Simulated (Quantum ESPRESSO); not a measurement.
## ZrH under changes of volume

One of the cells (13.008 Å³/atom); the others are scaled copies at fixed shape and fractional positions:

```
Zr H
1.0
     3.24279    0.00000    0.00000
     0.00000    3.24279    0.00000
     0.00000    0.00000    4.94800
Zr H
2 2
Direct
  0.50000 0.00000 0.50000
  0.00000 0.50000 0.00000
  0.00000 0.00000 0.25000
  0.00000 0.00000 0.75000
```

* Program: Quantum ESPRESSO 7.5
* Functional: PBE
* Potentials or basis: SSSP 1.3 efficiency PBE
* Cutoff: 816 eV
* Density cutoff: 6531 eV
* k mesh: 8 × 8 × 6
* Occupations: fermi-dirac, width 0.05 eV
* Spin: no spin polarisation

```tsv
volume (Å³/atom)	energy over the lowest point (meV/atom)	pressure (GPa)
12.227	23.32	9.1
12.488	11.00	6.1
12.748	3.37	3.4
13.008	0.00	0.9
13.268	0.48	-1.4
13.528	4.47	-3.4
13.788	?	?
```

Q: What does the run at 13.788 Å³/atom give?

A: Energy over the lowest point 11.62 meV/atom; pressure -5.3 GPa.

Worked out: A Birch-Murnaghan fit of order 3 (a polynomial in V^(-2/3)) to the other rows has its minimum at 13.10 Å³/atom with B0 = V·E''(V) = 116 GPa and B' = 3.7 at fixed shape and positions, which overstates the stiffness. It gives 11.67 meV/atom at 13.788 Å³/atom, against the run's 11.62, and -dE/dV = -5.4 GPa, against -5.3.

Energies are extrapolated to zero smearing.

Run times: 7 timed runs behind this (PBE single point; inputs of 4 atoms) took 33 to 38 s of wall time each (median 37 s), on one thread of Arm Neoverse V2. Launch command: `OMP_NUM_THREADS=1 pw.x -in pw.in > pw.out`. The hosts were shared with other jobs, which can slow a run.
